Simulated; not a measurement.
# CsI: distorted cells

Method: DFT PBEsol, scalar-relativistic, plane waves, PAW.

Cutoff 420 eV; k points 6×6×6 on the computed 2-atom cell (Γ-centred); Gaussian smearing, width 0.02 eV; no spin polarisation.

Reference cell:

```xyz
2
Lattice="0.0000 3.9051 3.9051 3.9051 0.0000 3.9051 3.9051 3.9051 0.0000" Properties=species:S:1:pos:R:3 pbc="T T T"
Cs    0.0000    0.0000    0.0000
I     3.9051    3.9051    3.9051
```

Each variant moves atoms of this cell by the vectors given, if any (Å), and then applies a symmetric strain (tensor components, Cartesian axes). The reference cell isn't relaxed at this level. Energies are per atom at zero smearing, counted from the lowest variant. Pressure is positive in compression.

1. strain (xx yy zz yz xz xy, %) -3.72 -3.98 -3.98 1.00 0.00 0.00; moves: Cs1 (0.000, -0.106, 0.106); I2 (0.000, 0.106, -0.106)
2. strain (xx yy zz yz xz xy, %) 2.00 3.35 0.20 -2.00 1.04 0.30; moves: Cs1 (0.015, -0.019, -0.018); I2 (-0.015, 0.019, 0.018)
3. strain (xx yy zz yz xz xy, %) -0.10 -3.62 -1.15 -1.12 0.98 0.97; moves: Cs1 (0.030, 0.008, -0.147); I2 (-0.030, -0.008, 0.147)
4. strain (xx yy zz yz xz xy, %) -0.80 8.20 -0.80 0.00 0.00 0.00
5. strain (xx yy zz yz xz xy, %) 2.97 2.97 2.97 2.00 -2.00 -2.00; moves: Cs1 (-0.058, 0.058, 0.058); I2 (0.058, -0.058, -0.058)
6. strain (xx yy zz yz xz xy, %) -2.05 -2.05 -2.05 -6.00 6.00 -6.00
7. strain (xx yy zz yz xz xy, %) 0.87 2.17 1.19 1.00 0.12 0.33; moves: Cs1 (-0.036, 0.030, 0.088); I2 (0.036, -0.030, -0.088)
8. strain (xx yy zz yz xz xy, %) 3.84 5.34 3.84 0.00 0.00 0.00

| variant | ΔE (meV/atom) | P (GPa) | largest force (eV/Å) | gap on mesh (eV) | space group |
| --- | --- | --- | --- | --- | --- |
| 1 | 8.8 | 0.90 | 0.35 | 4.03 | Imm2 |
| 2 | 3.8 | -0.86 | 0.03 | 3.65 | P1 |
| 3 | 0.7 | 0.10 | 0.27 | 3.86 | P1 |
| 4 | 12.1 | -0.76 | 0.00 | 3.65 | I4/mmm |
| 5 | 20.4 | -0.95 | 0.07 | 3.62 | R3m |
| 6 | 0.0 | -0.16 | 0.00 | 3.63 | R-3m |
| 7 | 3.0 | -0.73 | 0.11 | 3.71 | P1 |
| 8 | 32.4 | -1.16 | 0.00 | 3.57 | I4/mmm |

Spin-orbit coupling is left out, which matters for the bands of heavy elements.

This rock-salt form isn't the usual stable structure of the compound.

Run times: 8 timed runs behind this (PBEsol single point; inputs of 2 atoms) took 7 to 54 s of wall time each (median 18 s), on one thread (processor not recorded). Launch command: `dft run input.yaml --threads 1 --pin off --max-ram 1331MiB --backend cpu --events-out ev --progress --plain --runs-dir out`. The program was a development build.
